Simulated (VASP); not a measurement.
Crystal: Al2O3.

```
CELL_PARAMETERS angstrom
2.39880 1.38495 4.46271
-2.39880 1.38495 4.46271
0.00000 -2.76990 4.46271
ATOMIC_POSITIONS crystal
Al 0.69320 0.69320 0.69320
Al 0.30680 0.30680 0.30680
Al 0.50000 0.50000 0.50000
Al 0.00000 0.00000 0.00000
O 0.10797 0.39604 0.72036
O 0.27964 0.89203 0.60396
O 0.60396 0.27964 0.89203
O 0.39604 0.72036 0.10797
O 0.72036 0.10797 0.39604
O 0.89203 0.60396 0.27964
```

Measurements of this composition are mostly on another form, of space group No. 167.

* Program: VASP 6.6.1
* Task: relaxation of cell and atoms
* Functional: revPBE
* Potentials or basis: VASP PAW PBE potentials, release 64 (Al, O)
* Cutoff: 600 eV
* k mesh: 7 × 7 × 7
* Occupations: fermi-dirac, width 0.05 eV
* Spin: no spin polarisation

At the start: pressure 11.0 GPa; volume 8.90 Å³/atom.

Problem. How do energy, volume and symmetry change on relaxing?

Solution. Over 11 steps the energy falls by 14.6 meV/atom and the volume is 9.35 Å³/atom (+5.1 %); space group R-3 (No. 148, to 0.05 Å).

The path:
| step | energy change (eV) | largest force (eV/Å) | pressure (GPa) | volume (Å³) |
| --- | --- | --- | --- | --- |
| 1 | 0.0000 | 0.3204 | 11.02 | 88.96 |
| 2 | -0.0166 | 0.5664 | -8.37 | 97.07 |
| 3 | -0.1404 | 0.1743 | 0.22 | 93.01 |
| 4 | -0.1404 | 0.1660 | 0.41 | 92.93 |
| 5 | -0.1455 | 0.0415 | 0.19 | 93.25 |
| 6 | -0.1456 | 0.0547 | 0.16 | 93.30 |
| 7 | -0.1462 | 0.0467 | -0.11 | 93.46 |
| 8 | -0.1462 | 0.0453 | -0.13 | 93.48 |
| 9 | -0.1464 | 0.0221 | 0.04 | 93.43 |
| 10 | -0.1464 | 0.0143 | 0.12 | 93.41 |
| 11 | -0.1465 | 0.0054 | -0.02 | 93.48 |

Final structure:
```cif
data_structure
_symmetry_space_group_name_H-M 'P 1'
_symmetry_Int_Tables_number 1
_cell_length_a 5.3489
_cell_length_b 5.3489
_cell_length_c 5.3489
_cell_angle_alpha 54.166
_cell_angle_beta 54.166
_cell_angle_gamma 54.166
_cell_volume 93.48
loop_
_atom_site_label
_atom_site_type_symbol
_atom_site_fract_x
_atom_site_fract_y
_atom_site_fract_z
_atom_site_occupancy
Al1 Al 0.69285 0.69285 0.69285 1
Al2 Al 0.30715 0.30715 0.30715 1
Al3 Al 0.50000 0.50000 0.50000 1
Al4 Al 0.00000 0.00000 0.00000 1
O1 O 0.10740 0.39644 0.72021 1
O2 O 0.27979 0.89260 0.60356 1
O3 O 0.60356 0.27979 0.89260 1
O4 O 0.39644 0.72021 0.10740 1
O5 O 0.72021 0.10740 0.39644 1
O6 O 0.89260 0.60356 0.27979 1
```

Caveat: the PAW data sets were made with another functional, which shifts forces and pressure a little.

Timing: the revPBE cell relaxation behind this (10 atoms in its input) took 27 min on one MPI rank of Intel Xeon Platinum 8175M (Skylake/Cascade Lake). Launch command: `mpirun -np 1 vasp_std > vasp.out`. The host was shared, so the time is rough.
